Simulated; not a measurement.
# Choice of functional: CdTe

```
Cd Te
1.0
     0.00000    3.20500    3.20500
     3.20500    0.00000    3.20500
     3.20500    3.20500    0.00000
Cd Te
1 1
Direct
  0.00000 0.00000 0.00000
  0.75000 0.75000 0.75000
```

Atom numbers follow the list: Cd1, Te2.

Conventional cell: a = 6.410 Å, b = 6.410 Å, c = 6.410 Å, α = 90.00°, β = 90.00°, γ = 90.00°. Cd (atom 1) is surrounded by 4 Te at 2.78 Å. Te (atom 2) is surrounded by 4 Cd at 2.78 Å.

The cell is COD entry 1010539, as deposited and not checked against the literature; nothing was relaxed. It differs from other determinations.

No spin–orbit coupling, which matters for the heavy atoms here.

One fixed cell is solved with several functionals by LAPW (all electrons), scalar-relativistically. A positive pressure means that the functional wants a larger cell.

The runs use a Γ-centred 9×9×9 k mesh, Fermi–Dirac smearing of 0.08 eV, basis error target 1 meV/atom, no spin polarisation.

Q: Order the settings by the pressure that they give at this fixed cell, lowest first.
A. PBE
B. LDA
C. PBEsol
D. r²SCAN

A: B (-0.01 GPa), C (1.68 GPa), D (3.22 GPa), A (4.25 GPa).

```
setting  P (GPa)  gap over the k mesh and a high-symmetry path (eV)  lowest level at Γ above −25 eV, from the valence-band top or, without a gap, the Fermi level (eV)
    PBE     4.25                                               0.87                                                                                             -11.37
    LDA    -0.01                                               0.61                                                                                             -11.47
 PBEsol     1.68                                               0.76                                                                                             -11.41
 r²SCAN     3.22                                               1.39                                                                                             -11.72
```

Time and hardware: 4 timed runs behind this (inputs of 2 atoms) took 8 to 28 s of wall time each, on one thread of AMD EPYC 9R45 (Zen 5) or Arm Neoverse V2. Launch command: `dft run input.yaml --threads 1 --pin off --max-ram 2048MiB --backend cpu --events-out ev --progress --plain --runs-dir out`. The hosts were shared, and the program was a development build.
